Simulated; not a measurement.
## What DFT gives for ZrGa2

```
Ga Zr
1.0
     0.00000    4.02098    0.00000
     6.49055   -2.01049    0.00000
     0.00000    0.00000   -4.15085
Ga Zr
4 2
Direct
  0.00000 0.00000 0.00000
  0.17600 0.35200 0.50000
  0.82400 0.64800 0.50000
  0.50000 0.00000 0.50000
  0.35100 0.70200 0.00000
  0.64900 0.29800 0.00000
```

The numbers come from plane-wave PAW DFT: PBE, no spin polarisation, 420 eV, 8×8×8 Γ-centred k points, fermi-dirac occupations (width 0.1 eV). Nothing was relaxed.

(1) Is the cell too large or too small?

(2) What happens at the Fermi level?

(3) How is the charge shared?

(4) What do density and ELF say about some of the short contacts?

Origin: a database entry at a rescaled volume.

Results:

(1) The pressure is 0.0 GPa (compression positive), so with the atoms held at these fractions the cell is close to zero pressure.

(2) It is a metal, with about 2 states/eV a cell as the mean within 0.25 eV of the Fermi level, mostly Zr d (64 %) and Ga p (28 %).

(3) Bader charges in e: Zr +1.11, Ga -0.65 to -0.45. In the mean Zr gives up most and Ga takes most.

(4) Ga–Ga at 2.78 Å: least valence density 0.24 e/Å³ and ELF 0.42 there. Ga–Zr at 2.79 Å: least valence density 0.26 e/Å³ and ELF 0.30 there. These are pseudo-fields; inside the PAW spheres they differ from the all-electron ones.

The run behind this (6 atoms in its input) took 2.2 min on one thread (processor not recorded). The program was a development build.
